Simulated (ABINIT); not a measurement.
The system is TiCo3.

```
CELL_PARAMETERS angstrom
3.57100 0.00000 0.00000
0.00000 3.57100 0.00000
0.00000 0.00000 3.57100
ATOMIC_POSITIONS crystal
Co 0.50000 0.50000 0.00000
Co 0.50000 0.00000 0.50000
Co 0.00000 0.50000 0.50000
Ti 0.00000 0.00000 0.00000
```

Base run:

```yaml
Program: ABINIT 10.8.3 (patched build)
Functional: PBE
Potentials_or_basis: JTH PAW PBE v2.0
Cutoff: 707 eV
k_mesh: 8 × 8 × 8
Occupations: fermi-dirac, width 0.05 eV
Spin: collinear spin, ferromagnetic start
Starting_moments: "[2.0, 2.0, 2.0, 1.0] μB"
```

Its results: band gap on the k mesh none (metal or under the smearing width); pressure 2.7 GPa; net moment 1.44 μB per cell; site moments Co +0.59; Ti -0.21 μB.

Problem. The run is repeated on the same cell with these changes: moments at the start from [2.0, 2.0, 2.0, 1.0] to [5.0, 5.0, 5.0, 2.5]. What comes out?

Solution. Band gap on the k mesh none (metal or under the smearing width); pressure 5.9 GPa; net moment 2.55 μB per cell; site moments Co +1.05; Ti -0.38 μB.

Caveats: small starting moments can end in a higher magnetic state in this program (some runs); the moment fell far below its start of 5 μB, so a state of higher moment may lie lower in energy (some runs).

Of two timed runs behind this (PBE single point; inputs of 4 atoms), the shorter needed 5.1 min of wall time and the longer 5.2 min, on one thread of Intel Xeon 6975P-C (Granite Rapids). Launch command: `abinit run.abi > log 2>&1`. The hosts were shared with other jobs.
